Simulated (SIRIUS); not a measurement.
**NaFeO2: single point with PBEsol**

The system is NaFeO2.

```
CELL_PARAMETERS angstrom
1.50900 0.87122 5.33705
-1.50900 0.87122 5.33705
0.00000 -1.74245 5.33705
ATOMIC_POSITIONS crystal
Fe 0.50000 0.50000 0.50000
Na 0.00000 0.00000 0.00000
O 0.23486 0.23486 0.23486
O 0.76514 0.76514 0.76514
```

The cell is a database's computed one.

```json
{
 "Program": "SIRIUS 7.12.0",
 "Task": "single point",
 "Functional": "PBEsol",
 "Potentials or basis": "PseudoDojo 0.4.1 PBEsol standard (scalar relativistic)",
 "Cutoff": "1228 eV",
 "Density cutoff": "4912 eV",
 "k mesh": "10 × 10 × 10",
 "Occupations": "fermi-dirac, width 0.05 eV",
 "Spin": "collinear spin, ferromagnetic start",
 "Starting moments": "[3.0, 0.0, 0.0, 0.0] μB"
}
```

```
Pressure               : -0.5 GPa
Largest force          : 0.093 eV/Å
Band gap on the k mesh : none (metal or under the smearing width)
Net moment             : 4.92 μB per cell
Absolute moment        : 4.92 μB per cell
```

Forces in eV/Å, atoms in the order of the input:
```
Fe   0.000  0.000  0.000
Na   0.000  0.000  0.000
O    0.000  0.000 -0.093
O    0.000  0.000  0.093
```

Stress tensor (GPa, compression positive):
```
-0.80  0.00  0.00
 0.00 -0.80  0.00
 0.00  0.00  0.23
```

Wall time 14 min on 4 threads of Intel(R) Xeon(R) Platinum 8259CL CPU @ 2.50GHz (Skylake/Cascade Lake), with other jobs on the host, peak memory 1.7 GiB.

Caveat: a cell with one magnetic atom can't hold antiferromagnetic order, which such compounds often take; semilocal functionals often make such compounds metallic where correlation or magnetic order opens a gap, which also shifts bond lengths. With open d or f shells a metallic result of PBEsol can be an artefact of self-interaction; +U or a hybrid may open a gap.
